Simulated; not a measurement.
A plane-wave DFT run (scalar-relativistic PAW potentials unless the input names others): input and command.

```yaml
crystal:
  lattice:
    - [1.9097517151, 1.1025956668, 6.3696280254]
    - [-1.9097517151, 1.1025956668, 6.3696280254]
    - [0.0, -2.2051913336, 6.3696280254]
  atoms:
    - { symbol: "Y", position: [0.2408306416, 0.2408306416, 0.2408306416] }
    - { symbol: "Y", position: [0.7591693584, 0.7591693584, 0.7591693584] }
    - { symbol: O, position: [0.1218099446, 0.1218099446, 0.1218099446] }
    - { symbol: O, position: [0.8781900554, 0.8781900554, 0.8781900554] }
    - { symbol: F, position: [0.3368243722, 0.3912518025, 0.3912518025] }
    - { symbol: F, position: [0.6299256383, 0.6299256383, 0.6299256383] }
basis:
  ecutwfc: 420
kpoints:
  mp_grid: { grid: [6, 6, 6] }
hamiltonian:
  xc: pbe
scf:
  occupations: { method: gaussian, width: 0.05 }
  max_iter: 60
output:
  forces: true
  eigenvalues: true
  stress: true
total_charge: 6
```

```bash
dft run input.yaml --threads 1 --pin off --max-ram 2560MiB --backend cpu --events-out ev --progress --plain --runs-dir out
```

Abridged log:
```
Basis set: ecut = 420 eV, 1563 PW (Γ), FFT grids on a1−a3, a2−a3, a3, exchange–correlation on 54×54×96 points (8 copies of the dense FFT grid, shifted against one another)
Bands: 27, of which v1, the nominal top of the filled ones, is band 21 counted from 1 (20 counted from 0)
Symmetry: 2 space group operations
k-points: 68 of 216 (time reversal used)
SCF iter   1: F=—  HF=-10512.499438 eV  |F-HF|=—  |Δ(HF+E_count)|=         —  Δρ=3.23e-1  dr2=8.89e1  ethr=1.77e-3  ⟨swp⟩=5.0  Hψ=7324  notcnv=0
SCF iter   2: F=—  HF=-10631.308942 eV  |F-HF|=—  |Δ(HF+E_count)|=    1.19e2  Δρ=8.22e-1  dr2=8.27e2  ethr=1.77e-3  ⟨swp⟩=10.9  Hψ=8669  notcnv=0  defer=95  recentre
SCF iter   3: F=—  HF=-10497.411763 eV  |F-HF|=—  |Δ(HF+E_count)|=    1.34e2  Δρ=2.77e-1  dr2=1.03e2  ethr=1.77e-3  ⟨swp⟩=6.1  Hψ=6370  notcnv=0  defer=91
SCF iter   4: F=—  HF=-10499.371425 eV  |F-HF|=—  |Δ(HF+E_count)|=    1.96e0  Δρ=3.53e-1  dr2=1.47e2  ethr=1.77e-3  ⟨swp⟩=4.8  Hψ=4342  notcnv=0  defer=118
SCF iter   5: F=—  HF=-10499.480810 eV  |F-HF|=—  |Δ(HF+E_count)|=   1.09e-1  Δρ=3.13e-1  dr2=1.38e2  ethr=1.77e-3  ⟨swp⟩=3.9  Hψ=4521  notcnv=0  defer=100
SCF iter   6: F=—  HF=-10495.820585 eV  |F-HF|=—  |Δ(HF+E_count)|=    3.66e0  Δρ=1.97e-1  dr2=5.02e1  ethr=1.77e-3  ⟨swp⟩=4.3  Hψ=3109  notcnv=0  defer=112
SCF iter   7: F=—  HF=-10494.891516 eV  |F-HF|=—  |Δ(HF+E_count)|=   9.29e-1  Δρ=1.88e-1  dr2=4.37e1  ethr=1.77e-3  ⟨swp⟩=5.8  Hψ=3114  notcnv=0  defer=26
SCF iter   8: F=—  HF=-10494.964007 eV  |F-HF|=—  |Δ(HF+E_count)|=   7.25e-2  Δρ=2.14e-1  dr2=5.84e1  ethr=1.77e-3  ⟨swp⟩=3.0  Hψ=2729  notcnv=0
   ...
SCF iter  16: F=—  HF=-10494.288798 eV  |F-HF|=—  |Δ(HF+E_count)|=   3.12e-2  Δρ=1.07e-2  dr2=1.23e-1  ethr=1.77e-3  ⟨swp⟩=1.0  Hψ=1818  notcnv=0  defer=18
SCF iter  17: F=—  HF=-10494.287233 eV  |F-HF|=—  |Δ(HF+E_count)|=   1.57e-3  Δρ=5.81e-3  dr2=3.55e-2  ethr=2.94e-4  ⟨swp⟩=1.1  Hψ=1841  notcnv=0  defer=18
SCF iter  18: F=—  HF=-10494.286576 eV  |F-HF|=—  |Δ(HF+E_count)|=   6.56e-4  Δρ=3.21e-3  dr2=1.05e-2  ethr=8.46e-5  ⟨swp⟩=1.0  Hψ=1818  notcnv=0  defer=18
SCF iter  19: F=—  HF=-10494.286344 eV  |F-HF|=—  |Δ(HF+E_count)|=   2.32e-4  Δρ=8.95e-4  dr2=8.67e-4  ethr=2.51e-5  ⟨swp⟩=1.0  Hψ=1818  notcnv=0  defer=18
SCF iter  20: F=—  HF=-10494.286331 eV  |F-HF|=—  |Δ(HF+E_count)|=   1.35e-5  Δρ=2.27e-4  dr2=4.09e-5  ethr=2.06e-6  ⟨swp⟩=1.0  Hψ=1818  notcnv=0  defer=18
SCF iter  21: F=—  HF=-10494.286771 eV  |F-HF|=—  |Δ(HF+E_count)|=   4.40e-4  Δρ=6.98e-5  dr2=3.68e-6  ethr=9.75e-8  ⟨swp⟩=2.5  Hψ=2894  notcnv=0  defer=18
SCF iter  22: F=—  HF=-10494.286771 eV  |F-HF|=—  |Δ(HF+E_count)|=   7.58e-8  Δρ=2.58e-5  dr2=3.47e-7  ethr=8.75e-9  ⟨swp⟩=1.0  Hψ=1818  notcnv=0  defer=18
SCF iter  23: F=-10494.286771 eV  HF=-10494.286771 eV  |F-HF|=5.30e-8  |Δ(HF+E_count)|=   2.57e-8  Δρ=1.06e-5  dr2=9.02e-8  ethr=2.38e-10  ⟨swp⟩=9.2  Hψ=8947  notcnv=0
SCF 1 converged in 23 iterations: F = -10494.286771 eV  dr2 = 9.02e-8
SCF converged after 23 iterations
Free energy (F): -10494.286771 eV
Harris-Foulkes:  -10494.286771 eV  (|F-HF|=5.30e-8)
Internal energy: -10494.271277 eV  (E = F + TS)
E sigma→0 (E₀):  -10494.279024 eV
Entropy (-TS):   -0.015494 eV (-2.582 meV/atom)
Fermi energy:    3.221065 eV
--- Forces (eV/Å), atoms counted from 1 ---
  atom   1  Y      0.05450376     0.03146776     5.23089707
  atom   2  Y     -0.44146186    -0.25487812    -4.96375876
  atom   3  O      0.08337515     0.04813666    -0.22744963
  atom   4  O      0.09030643     0.05213844     0.17430313
  atom   5  F      0.16076123     0.09281554    -0.34111100
  atom   6  F      0.05251616     0.03032022     0.12715526
--- Stress (GPa, compression-positive) ---
       74.962870       1.029954      -0.830185
        1.029954      73.773581      -0.479308
       -0.830184      -0.479307      68.844331
  P = ⅓ Tr σ = 72.5269 GPa (725.269 kbar)
```

**Question.** Find the fault.

**Answer.** The fault is a net charge on a solid that should be neutral, 6 electrons a cell too few, offset by a uniform background, so that energy and pressure hang on that convention (total_charge: not typed → 6, the first being the value of the sound run). Setting it back cures it. The run converged all the same, with a total energy on another zero, pressure 72.53 GPa (with the neutralising background of the charged cell), largest force 5.231 eV/Å, no gap on the mesh, so convergence alone doesn't show that an input is right. A reference run from the same start on usual settings converged with pressure 0.40 GPa, largest force 0.796 eV/Å, gap on the mesh 4.99 eV.

It took 9.1 s on 1 thread of AMD EPYC 9R45 96-Core Processor (Zen 5), on a shared host, peak memory 0.45 GiB.